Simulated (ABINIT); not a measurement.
Runs of ABINIT 10.8.3 (patched build) on LaP. The structure is cubic, space group Fm-3m (No. 225). The conventional cell has a = 6.025 Å, b = 6.025 Å, c = 6.025 Å, α = 90.00°, β = 90.00°, γ = 90.00°. La (site symmetry m-3m) is surrounded by 6 P at 3.01 Å. P (site symmetry m-3m) is surrounded by 6 La at 3.01 Å. 

| task | level | potentials or basis | k mesh | gap on the mesh (eV) | pressure (GPa) |
| --- | --- | --- | --- | --- | --- |
| single point | LDA | JTH PAW LDA v2.0 | 6 × 6 × 6 | none | -3.0 |
| band structure | BP86 | JTH PAW PBE v2.0 | 8 × 8 × 8 | none | (b) |
| band structure | RPBE | JTH PAW PBE v2.0 | 8 × 8 × 8 | none | 2.9 |
| band structure | BLYP | JTH PAW PBE v2.0 | 8 × 8 × 8 | none | (a) |
| single point | LDA | JTH PAW LDA v2.0 | 10 × 10 × 10 | none | -3.1 |

Alike in all rows: no spin polarisation; cell as given; cutoff (eV) 680; smearing fermi-dirac 0.05 eV.

Q: Fill in the values left out.

A: (a) 5.0; (b) 1.7.

Caveats: the PAW data sets were made with another functional, which shifts forces and pressure a little (some runs); spin-orbit coupling is left out, which moves the levels of the heavy elements (some runs).

A k mesh can miss the band edges, and the runs leave out spin-orbit coupling on La.

A gap of «none» marks a metal or a gap under the smearing width.

Wall-clock times with 2 atoms in the input: LDA single point (2 runs), 21 to 59 s each; RPBE band structure, 2.6 min; BLYP band structure, 2.6 min; BP86 band structure, 3.4 min. They ran on one thread of Arm Neoverse V1. Launch command: `abinit run.abi > log 2>&1`. The times give a sense of scale, and aren't a controlled comparison. The hosts were shared with other jobs.
